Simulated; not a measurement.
# Cu3Pd (P4/mmm): reference runs

Reference runs on Cu3Pd: the cell as given and a disturbed copy.

Program: an electronic-structure code. These are calculated values, not measurements. Logs are shortened: lines on timing, memory, paths and dates and some standing lists are left out, and cuts for length are marked.

## (1) Starting point

The structure is tetragonal, space group P4/mmm (No. 123). Conventional cell: a = 3.697 Å, b = 3.697 Å, c = 3.659 Å, α = 90.00°, β = 90.00°, γ = 90.00°. Pd (site symmetry 4/mmm) is surrounded by 12 Cu at 2.60 to 2.61 Å. Cu (site symmetry 4/mmm) is surrounded by 8 Cu at 2.60 Å and 4 Pd at 2.61 Å. Cu (site symmetry mmm) is surrounded by 4 Pd at 2.60 Å and 8 Cu at 2.60 to 2.61 Å.

## (2) Single point, PBE

Contents of input.yaml:

```yaml
crystal:
  lattice:
    - [3.697, 0.0, 0.0]
    - [0.0, 3.697, 0.0]
    - [0.0, 0.0, 3.659]
  atoms:
    - { symbol: Pd, position: [0.0, 0.0, 0.0] }
    - { symbol: Cu, position: [0.5, 0.5, 0.0] }
    - { symbol: Cu, position: [0.5, 0.0, 0.5] }
    - { symbol: Cu, position: [0.0, 0.5, 0.5] }
hamiltonian:
  xc: pbe
  pseudopotentials: { kind: paw }
kpoints:
  mp_grid: { grid: [7, 7, 7] }
scf:
  occupations: { method: fermi_dirac, width: 0.05 }
output:
  forces: true
  stress: true
  eigenvalues: true
```

Potentials or basis: built-in PAW.

Started as:

```sh
$ dft run input.yaml --threads 2 --pin off --max-ram 5120MiB --backend cpu --events-out ev --progress --plain --runs-dir out
```

The program printed:

```text
Warning: RAYON_NUM_THREADS=2 ignored (pool sized by the plan → 2); use --threads N
Engine: dft, x86_64-unknown-linux-gnu
Pseudopotentials: kind: paw
Pseudopotential: Pd, paw, valence charge 18, recommended cutoff 420 eV (normal), Pd.paw
Pseudopotential: Cu, paw, valence charge 19, recommended cutoff 420 eV (normal), Cu.paw
Functional definition: PBE
  parameter kappa = 0.804
  parameter beta = 0.06672455060314922
  exchange = pbe_x(kappa = kappa, mu = beta*pi^2/3)
  correlation = pbe_c(beta = beta)
Crystal: 4 atoms, lattice volume = 50.011 Å³
Basis set: ecut = 420 eV, 981 PW (Γ), exchange–correlation on 50×50×50 points (8 copies of the dense FFT grid, shifted against one another)
Bands: 45, of which v1, the nominal top of the filled ones, is band 38 counted from 1 (37 counted from 0)
Symmetry: 16 space group operations
Space group: P4/mmm (ITA 123), of the structure as read, at distance tolerance 3.7e-5 Å
k-points: 40 of 343
Non-local potential: Pd, projectors of the file, l = 0: 2, l = 1: 2, l = 2: 2, l = 3: 1
Non-local potential: Cu, projectors of the file, l = 0: 3, l = 1: 2, l = 2: 3, l = 3: 1
PAW form: soft (Blöchl's): semilocal exchange-correlation on the pseudo side does not see the compensation charge
PAW one-centre angular grid: Pd, 590 points (default); XC on 64 Gauss nodes
PAW one-centre angular grid: Cu, 590 points (default); XC on 64 Gauss nodes
Initial density: superposition of atomic densities (neutral atoms: chi_scale 0, normalization atom), corrected by the library's trained network
Initial wavefunctions: pseudopotential atomic-orbital guess
Functional: x = pbe(κ = 0.804, μ = 0.2195149727645171), c = pbe(β = 0.06672455060314922)
SCF iter   1: F=—  HF=-26848.751048 eV  |F-HF|=—  |Δ(HF+E_count)|=         —  Δρ=4.31e-3  dr2=1.18e-2  ethr=1.77e-3  ⟨swp⟩=6.1  Hψ=6674  notcnv=0  defer=1
preconditioner: auto → Kerker (q_TF=auto, 2.919 Å⁻¹)  [metal: Δε(μ)=0.083 eV  Ē_g=9.819 eV  σ=0.050 eV  W_gap=0.36  n_scr=18 (ndim 8)  ℏωp=34.4 eV  f_vac=0.000  D(μ)=1.28/eV (n_scr^D=6)]
SCF iter   2: F=—  HF=-26848.749349 eV  |F-HF|=—  |Δ(HF+E_count)|=   1.70e-3  Δρ=2.01e-3  dr2=2.91e-3  ethr=1.57e-5  ⟨swp⟩=2.0  Hψ=2400  notcnv=0  defer=13
SCF iter   3: F=—  HF=-26848.748940 eV  |F-HF|=—  |Δ(HF+E_count)|=   4.09e-4  Δρ=4.38e-4  dr2=1.31e-4  ethr=3.88e-6  ⟨swp⟩=1.4  Hψ=1872  notcnv=0  defer=13
SCF iter   4: F=—  HF=-26848.748917 eV  |F-HF|=—  |Δ(HF+E_count)|=   2.26e-5  Δρ=2.56e-4  dr2=2.74e-5  ethr=1.74e-7  ⟨swp⟩=2.0  Hψ=2433  notcnv=0  defer=13
SCF iter   5: F=—  HF=-26848.748910 eV  |F-HF|=—  |Δ(HF+E_count)|=   7.31e-6  Δρ=7.10e-5  dr2=1.80e-6  ethr=3.66e-8  ⟨swp⟩=2.0  Hψ=2476  notcnv=0  defer=13
SCF iter   6: F=—  HF=-26848.748909 eV  |F-HF|=—  |Δ(HF+E_count)|=   3.58e-7  Δρ=1.87e-5  dr2=2.39e-7  ethr=2.41e-9  ⟨swp⟩=2.0  Hψ=2883  notcnv=0  defer=13
SCF iter   7: F=-26848.748909 eV  HF=-26848.748909 eV  |F-HF|=9.67e-9  |Δ(HF+E_count)|=   2.31e-8  Δρ=4.67e-6  dr2=1.84e-8  ethr=1.33e-10  ⟨swp⟩=7.3  Hψ=7033  notcnv=0
SCF 1 converged in 7 iterations: F = -26848.748909 eV  dr2 = 1.84e-8
SCF converged after 7 iterations
Free energy (F): -26848.748909 eV
Harris-Foulkes:  -26848.748909 eV  (|F-HF|=9.67e-9)
Internal energy: -26848.737326 eV  (E = F + TS)
E sigma→0 (E₀):  -26848.743118 eV
Entropy (-TS):   -0.011584 eV (-2.896 meV/atom)
Fermi energy:    17.630908 eV
--- Per-component energies (eV) ---
  E_band       = -1188.349544
  E_kinetic    = 1415.608519
  E_local      = -13999.307914  (includes V_loc(G=0)·N_el)
  E_nonlocal   = 1390.317484
  E_hartree    = 6127.627310
  E_xc         = -437.772859
  E_vxc        = -558.931543  (∫ρ·V_xc dr)
  E_paw        = -8742.323275  (= ΣΔE_a)
  E_vpaw       = -1691.292553  (= ΣTr[D̂ρ^β])
  E_aug_tail   = 0.001029  (compensation charges beyond the density's cutoff)
  E_ewald      = -12602.887620
  E_smearing   = -0.011584  (= −TS)
  E_closure    = -0.000000  (closes the sum)
  Σ components = -26848.748909   (vs F -26848.748909, Δ=0.00e0)
--- Forces (eV/Å), atoms counted from 1 ---
  atom   1  Pd    -0.00000000    -0.00000000     0.00000000
  atom   2  Cu     0.00000000    -0.00000000     0.00000000
  atom   3  Cu     0.00000000     0.00000000     0.00000000
  atom   4  Cu    -0.00000000     0.00000000     0.00000000
  max |Σ_I F_I| component: 6.31e-29 eV/Å
--- Stress (GPa, compression-positive) ---
        4.641207       0.000000       0.000000
        0.000000       4.641207       0.000000
        0.000000       0.000000       5.114232
  P = ⅓ Tr σ = 4.7989 GPa (47.989 kbar)
--- Band table (eV; the first three rows and the last of 40) ---
  k-point 0: bands = ["-94.5698", "-94.5559", "-94.5514", "-66.5771", "-51.9858", "-51.9766", "-51.9766", "-51.9218", "-51.9218", "-51.9157", "-51.9096", "-51.9081", "-51.9081", "-32.3163", "-32.3160", "-32.3160", "8.9370", "12.4531", "12.4578", "13.1972", "13.2022", "13.2022", "13.3087", "14.9121", "14.9121", "14.9686", "15.8009", "15.8475", "16.3080", "16.4204", "16.4379", "16.4379", "16.7763", "16.7854", "17.1825", "17.2292", "17.2292", "19.6069", "19.6069", "19.8205", "25.8364", "25.8651", "26.1137", "29.6746", "29.6746"]
  k-point 1: bands = ["-94.5695", "-94.5563", "-94.5515", "-66.5771", "-51.9837", "-51.9750", "-51.9750", "-51.9231", "-51.9231", "-51.9158", "-51.9119", "-51.9084", "-51.9084", "-32.3179", "-32.3160", "-32.3160", "9.1886", "12.5569", "12.5727", "13.2711", "13.2855", "13.2855", "13.3834", "14.8844", "14.9766", "14.9766", "15.7787", "15.8266", "16.1627", "16.1627", "16.2427", "16.4206", "16.6539", "16.7011", "16.8412", "16.8412", "17.1773", "18.6763", "20.3559", "20.3559", "25.8235", "25.8759", "27.7067", "29.2584", "29.3889"]
  k-point 2: bands = ["-94.5686", "-94.5571", "-94.5515", "-66.5770", "-51.9784", "-51.9710", "-51.9710", "-51.9266", "-51.9266", "-51.9174", "-51.9160", "-51.9088", "-51.9088", "-32.3216", "-32.3160", "-32.3160", "9.9170", "12.6562", "12.8774", "13.4747", "13.5341", "13.5341", "13.6122", "14.6568", "15.1658", "15.1658", "15.4481", "15.4481", "15.5967", "15.8850", "16.0450", "16.2114", "16.3460", "16.3460", "16.4210", "16.5424", "16.9550", "17.1664", "21.8795", "21.8795", "25.7126", "26.0011", "27.7793", "27.7794", "28.3880"]
  k-point 39: bands = ["-94.5676", "-94.5549", "-94.5546", "-66.5765", "-52.0106", "-51.9499", "-51.9499", "-51.9433", "-51.9398", "-51.9369", "-51.9010", "-51.9008", "-51.8950", "-32.3224", "-32.3212", "-32.3211", "12.3039", "12.4168", "12.4210", "13.3854", "14.6606", "14.7221", "14.8105", "14.9091", "14.9465", "14.9472", "14.9796", "15.0335", "15.8317", "15.9273", "15.9351", "16.3125", "16.5494", "16.5742", "16.6083", "16.7346", "16.7419", "17.8218", "18.0745", "18.0843", "22.6875", "22.7226", "23.0190", "24.0342", "36.1123"]
```

It took 2.4 s on 2 threads of Intel Xeon at 2.70GHz, shared host; peak memory 0.4 GiB.

Results:

```
Free energy            : -26848.7489 eV
Pressure               : 4.8 GPa
Band gap on the k mesh : none (metal or under the smearing width)
```

Stress tensor (GPa, compression positive):
```
4.64 0.00 0.00
0.00 4.64 0.00
0.00 0.00 5.11
```

Levels at points of the mesh, in eV from the Fermi level:
| k point | band 34 | band 35 | band 36 | band 37 | band 38 | band 39 | band 40 | band 41 |
| --- | --- | --- | --- | --- | --- | --- | --- | --- |
| (0.00, 0.00, 0.00) | -0.85 | -0.45 | -0.40 | -0.40 | 1.98 | 1.98 | 2.19 | 8.21 |

## (3) Single point, PBE (atoms moved at random, drawn with an rms of 0.05 Å)

Contents of input.yaml:

```yaml
crystal:
  lattice:
    - [3.697, 0.0, 0.0]
    - [0.0, 3.697, 0.0]
    - [0.0, 0.0, 3.659]
  atoms:
    - { symbol: Pd, position: [-0.008928, 0.010984, 0.004227] }
    - { symbol: Cu, position: [0.488806, 0.489425, -0.003862] }
    - { symbol: Cu, position: [0.503295, -0.008996, 0.502296] }
    - { symbol: Cu, position: [-0.001624, 0.485121, 0.493625] }
hamiltonian:
  xc: pbe
  pseudopotentials: { kind: paw }
kpoints:
  mp_grid: { grid: [7, 7, 7] }
scf:
  occupations: { method: fermi_dirac, width: 0.05 }
output:
  forces: true
  stress: true
  eigenvalues: true
```

Potentials or basis: built-in PAW.

Started as:

```sh
$ dft run input.yaml --threads 2 --pin off --max-ram 5120MiB --backend cpu --events-out ev --progress --plain --runs-dir out
```

The program printed:

```text
Warning: RAYON_NUM_THREADS=2 ignored (pool sized by the plan → 2); use --threads N
Engine: dft, x86_64-unknown-linux-gnu
Pseudopotentials: kind: paw
Pseudopotential: Pd, paw, valence charge 18, recommended cutoff 420 eV (normal), Pd.paw
Pseudopotential: Cu, paw, valence charge 19, recommended cutoff 420 eV (normal), Cu.paw
Functional definition: PBE
  parameter kappa = 0.804
  parameter beta = 0.06672455060314922
  exchange = pbe_x(kappa = kappa, mu = beta*pi^2/3)
  correlation = pbe_c(beta = beta)
Crystal: 4 atoms, lattice volume = 50.011 Å³
Basis set: ecut = 420 eV, 981 PW (Γ), exchange–correlation on 50×50×50 points (8 copies of the dense FFT grid, shifted against one another)
[... 41 lines left out ...]
  E_smearing   = -0.011888  (= −TS)
  E_closure    = 0.000000  (closes the sum)
  Σ components = -26848.693949   (vs F -26848.693949, Δ=0.00e0)
--- Forces (eV/Å), atoms counted from 1 ---
  atom   1  Pd     0.19855869    -0.94185954    -0.25662975
  atom   2  Cu     0.13196038     0.43685089     0.02779668
  atom   3  Cu    -0.28793464    -0.09083942    -0.01540361
  atom   4  Cu    -0.04258905     0.59586098     0.24424059
  max |Σ_I F_I| component: 1.29e-5 eV/Å
--- Stress (GPa, compression-positive) ---
        5.151745       0.167407      -0.049635
        0.167407       5.208059       0.359089
       -0.049635       0.359089       5.912726
  P = ⅓ Tr σ = 5.4242 GPa (54.242 kbar)
--- Band table (eV; the first three rows and the last of 172) ---
  k-point 0: bands = ["-94.5700", "-94.5564", "-94.5505", "-66.5817", "-51.9857", "-51.9770", "-51.9753", "-51.9226", "-51.9223", "-51.9175", "-51.9097", "-51.9086", "-51.9065", "-32.3245", "-32.3217", "-32.3190", "8.9382", "12.4469", "12.4510", "13.1897", "13.1969", "13.2001", "13.3099", "14.9047", "14.9166", "14.9620", "15.7998", "15.8418", "16.3021", "16.4193", "16.4352", "16.4362", "16.7545", "16.7755", "17.1725", "17.2120", "17.2242", "19.6205", "19.6496", "19.8324", "25.8111", "25.8419", "26.1045", "29.7097", "29.7223"]
  k-point 1: bands = ["-94.5697", "-94.5567", "-94.5505", "-66.5817", "-51.9837", "-51.9753", "-51.9736", "-51.9242", "-51.9235", "-51.9178", "-51.9114", "-51.9092", "-51.9066", "-32.3259", "-32.3218", "-32.3192", "9.1899", "12.5481", "12.5664", "13.2546", "13.2787", "13.2896", "13.3877", "14.8759", "14.9684", "14.9826", "15.7694", "15.8240", "16.1449", "16.1542", "16.2487", "16.4195", "16.6067", "16.6887", "16.8443", "16.8861", "17.1725", "18.6828", "20.3634", "20.3822", "25.7952", "25.8574", "27.6958", "29.2784", "29.4155"]
  k-point 2: bands = ["-94.5688", "-94.5575", "-94.5506", "-66.5816", "-51.9787", "-51.9709", "-51.9695", "-51.9282", "-51.9268", "-51.9199", "-51.9147", "-51.9098", "-51.9070", "-32.3294", "-32.3219", "-32.3193", "9.9185", "12.6503", "12.8679", "13.4541", "13.5104", "13.5299", "13.6349", "14.6498", "15.1490", "15.1710", "15.4199", "15.4387", "15.6035", "15.8744", "16.0442", "16.1803", "16.3482", "16.3906", "16.4264", "16.5495", "16.9698", "17.1668", "21.8800", "21.8867", "25.6842", "25.9773", "27.7997", "27.8152", "28.4056"]
  k-point 171: bands = ["-94.5684", "-94.5565", "-94.5519", "-66.5815", "-51.9854", "-51.9656", "-51.9534", "-51.9388", "-51.9270", "-51.9230", "-51.9163", "-51.9108", "-51.9060", "-32.3283", "-32.3260", "-32.3206", "11.3520", "12.4044", "13.3637", "13.6770", "13.7877", "13.9912", "14.1230", "14.3772", "14.6082", "14.7813", "15.0179", "15.0997", "15.3568", "15.5973", "15.7148", "15.7690", "16.0867", "16.1874", "16.3581", "16.5157", "16.6752", "16.9241", "22.0401", "22.3382", "23.9110", "24.1407", "28.2858", "28.8979", "29.8894"]
```

Wall time 18 s (2 threads of Intel Xeon at 2.70GHz, shared host); peak memory 0.55 GiB.

Results:

```yaml
Free_energy: -26848.6939 eV
Pressure: 5.4 GPa
Largest_force: 0.996 eV/Å
Band_gap_on_the_k_mesh: none (metal or under the smearing width)
```

Forces in eV/Å, atoms in the order of the input:
```
Pd   0.199 -0.942 -0.257
Cu   0.132  0.437  0.028
Cu  -0.288 -0.091 -0.015
Cu  -0.043  0.596  0.244
```
